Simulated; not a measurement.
**KTe, a database entry at a rescaled volume**

```
Te K
1.0
     5.68935    0.00000    0.00000
    -2.84468    4.92713    0.00000
     0.00000    0.00000   12.41509
Te K
4 4
Direct
  0.33330 0.66670 0.63500
  0.66660 0.33330 0.13500
  0.33330 0.66670 0.86500
  0.66670 0.33340 0.36500
  0.33330 0.66670 0.25000
  0.66660 0.33330 0.75000
  0.00000 0.00000 0.00000
  0.00000 0.00000 0.50000
```

Level: r2SCAN, no spin polarisation; 500 eV; 5×5×2 Γ-centred mesh; fermi-dirac occupations (width 0.1 eV); the program, fixed geometry.

**Question.** Describe some of the short contacts.

**Answer.** Te–Te at 2.86 Å: least valence density 0.38 e/Å³ and ELF 0.65 there. K–Te at 3.58 Å: least valence density 0.06 e/Å³ and ELF 0.03 there, a closed-shell (ionic or weak) contact. Both are smooth PAW fields, read partly inside the augmentation spheres.

**Question.** Which orbitals make up the band edges?

**Answer.** Within 0.7 eV of the edges, the states project mainly on Te p (96 %) below the gap and on Te p (79 %) above it.

**Question.** What is the formation energy?

**Answer.** -1.01 eV an atom against the elements' usual phases (free molecules for gases, crystals otherwise, with no correction for O₂ or N₂), so it is bound against them; other compounds may still compete. Relaxing would lower it.

**Question.** Is there a gap, and of what kind?

**Answer.** The gap is 0.94 eV, direct at the points sampled. A semilocal functional usually gives too small a gap.

**Question.** Give the Bader charges.

**Answer.** Bader charges in e: K +0.81, Te -0.81. In the mean K gives up most and Te takes most.

Origin: a database entry at a rescaled volume. Caveats: no spin-orbit coupling, which can shift this gap by tenths of an eV.

Time and hardware: the run behind this (8 atoms in its input) took 99 s of wall time on one thread (processor not recorded). The program was a development build.
